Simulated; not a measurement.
Input and command of a calculation (plane waves; scalar-relativistic PAW potentials unless the input names others):

```yaml
crystal:
  lattice:
    - [0.0, 3.3858098773, 3.3858098773]
    - [3.3858098773, 0.0, 3.3858098773]
    - [3.3858098773, 3.3858098773, 0.0]
  atoms:
    - { symbol: Na, position: [0.25, 0.25, 0.25], spin: 2.0 }
    - { symbol: Na, position: [0.75, 0.75, 0.75] }
    - { symbol: Se, position: [0.0, 0.0, 0.0] }
basis:
  ecutwfc: 420
kpoints:
  mp_grid: { grid: [8, 8, 8] }
hamiltonian:
  xc: pbesol
scf:
  occupations: { method: gaussian, width: 0.02 }
  max_iter: 75
output:
  forces: true
  eigenvalues: true
  stress: true
```

```bash
dft run input.yaml --threads 4 --pin off --max-ram 11264MiB --backend cpu --events-out ev --progress --plain --runs-dir out
```

Q: What will the program do with this input?

A: The program refuses it, because of a moment without spin polarisation (crystal.atoms[0].spin: not typed → 2.0). Without that key it is accepted.

Abridged log:
```
Error: inconsistent input (magnetization.spin_polarized): false but per-atom `spin:`, `per_species`, `initial_magnetization`, `magnetic_field`, or `spin_locking` is set
```